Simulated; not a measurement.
# ZrO2 with nitrogen replacing O: Gradients around a point defect

Defect: nitrogen replacing O, cell charge -1, 24 atoms; a supercell of ZrO2 (fluorite type, Fm-3m) built from a COD entry (the entry's cell lengths or inner coordinates differ somewhat from later room-temperature determinations), with all atoms left at the host's positions.

```cif
data_Zr8NO15
_symmetry_space_group_name_H-M 'F-43m'
_symmetry_Int_Tables_number 216
_cell_length_a 10.1400
_cell_length_b 10.1400
_cell_length_c 10.1400
_cell_angle_alpha 90.000
_cell_angle_beta 90.000
_cell_angle_gamma 90.000
loop_
_atom_site_label
_atom_site_type_symbol
_atom_site_symmetry_multiplicity
_atom_site_Wyckoff_symbol
_atom_site_fract_x
_atom_site_fract_y
_atom_site_fract_z
Zr1 Zr 16 e 0.3750 0.1250 0.3750
Zr4 Zr 16 e 0.8750 0.8750 0.6250
N N 4 a 0.5000 0.0000 0.5000
O10 O 24 g 0.7500 0.0000 0.7500
O16 O 4 b 0.0000 0.5000 0.0000
O17 O 4 d 0.7500 0.7500 0.7500
O18 O 24 f 0.0000 0.7500 0.0000
O24 O 4 c 0.2500 0.2500 0.2500
```

One atom of each set is listed; the run and its k-mesh use a cell of 24 atoms with edges of 7.17, 7.17, 7.17 Å.

The numbers come from a DFT calculation (PBE, plane waves and PAW, scalar-relativistic, 420 eV cutoff, Γ-centred 3×3×3 k-points, Fermi–Dirac smearing 0.01 eV, cell charge -1).

C_Q = eQV_zz/h, which is 24.18 MHz for Q = 1 b and V_zz = 10²¹ V/m²; η = (V_xx − V_yy)/V_zz.

Moments used: Q(14N) = 20.44 mb; Q(91Zr) = -176.0 mb; Q(17O) = -25.58 mb.

(1) List the sites by distance from the defect with their parameters.

Results:

(1) The run is not spin-polarised.

```tsv
site	atoms alike	distance (Å)	V_zz (10²¹ V/m²)	η	C_Q (MHz)
N	1	0.00	0.00	–	0
Zr1	4	2.20	-4.65	0.00	19.8
O18	6	2.54	-0.47	0.34	0.291
O10	6	3.59	0.20	0.83	-0.125
Zr4	4	4.20	0.55	0.00	-2.36
O17	1	4.39	0.00	–	0
O16	1	5.07	0.00	–	0
```

The nearest sites are listed, then the nearest (where missing) and the farthest of each element: 7 of 8 sites.

In the pure host every site is cubic and has no gradient, so all of these come from the defect and its images.

The impurity has 4 Zr at 2.20 Å.

The defect repeats with the cell of 24 atoms, so it feels its images. O10, Zr4, O17 and O16 lie about as near to a second image as to the first, so V_zz and η there (zeros too) aren't those beside a lone defect. This high-symmetry form of ZrO2 is unstable when cold, to shifts of the oxygen columns, towards the tetragonal form. The symmetry of the cell holds that distortion back, wholly or in part, and it would change the field gradients, the more the larger the distortion. A uniform background compensates the cell's charge. Without spin–orbit coupling (the program notes it for Zr) the gradients can shift by some per cent, and by up to a factor of two, as the program warns. The cell keeps the host's lattice, and with the defect in it the PBE pressure is 5 GPa (in a charged cell this depends on the convention for the mean potential). The neighbours have not yet relaxed around the defect (largest force 1.9 eV/Å), and relaxing can change the values around it severalfold.

The run behind this (24 atoms in its input) needed 23 s of wall time on one thread of Arm Neoverse V1. The command was `dft run input.yaml --threads 1 --pin off --max-ram 2560MiB --backend cpu --events-out ev --progress --plain --runs-dir out`. The machine was shared with other jobs. The program was a development build.
